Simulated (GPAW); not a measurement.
A run of GPAW 26.7.0:

File run.py:

```python
from ase import Atoms
from ase.filters import FrechetCellFilter
from ase.io import write
from ase.optimize import BFGS
from gpaw import GPAW, PW, setup_paths

setup_paths.insert(0, '.')

atoms = Atoms(['Ni', 'Ni', 'Ni', 'Mn'],
              cell=[[3.593, 0.0, 0.0],
                    [0.0, 3.593, 0.0],
                    [0.0, 0.0, 3.593]],
              scaled_positions=[[0.5, 0.5, 0.0],
                                [0.5, 0.0, 0.5],
                                [0.0, 0.5, 0.5],
                                [0.0, 0.0, 0.0]],
              pbc=True)
atoms.set_initial_magnetic_moments([1.0, 1.0, 1.0, 4.0])

calc = GPAW(mode=PW(600),
            xc='PBEsol',
            kpts={'size': (6, 6, 6), 'gamma': True},
            occupations={'name': 'fermi-dirac', 'width': 0.05},
            nbands=54,
            convergence={'density': 1e-05, 'forces': 0.0001},
            maxiter=150,
            txt='gpaw.txt')
atoms.calc = calc
opt = BFGS(FrechetCellFilter(atoms), trajectory='relax.traj', logfile='-')
done = opt.run(fmax=0.02, steps=60)
calc.write('gs.gpw')
write('result.traj', atoms)
print('Converged:', done)
print('Cell:', atoms.cell.cellpar().round(4))
print('Volume:', round(atoms.get_volume(), 4))
print(atoms.get_scaled_positions().round(5))
```

Potentials or basis: PAW data sets generated in the run's folder for this functional, pw.

The run is started by

```bash
$ gpaw-setup -f PBEsol Mn Ni
$ OMP_NUM_THREADS=1 python run.py
```

Hardware: 1 thread of Arm Neoverse V2 (shared host).

Q: Estimate the wall time of this run.

A: It took 4.4 min on 1 thread of Arm Neoverse V2 (shared host), peak memory 0.39 GiB. Counts: scf iterations 55, plane waves 1568, bands 54, k points 20, ion steps 4.
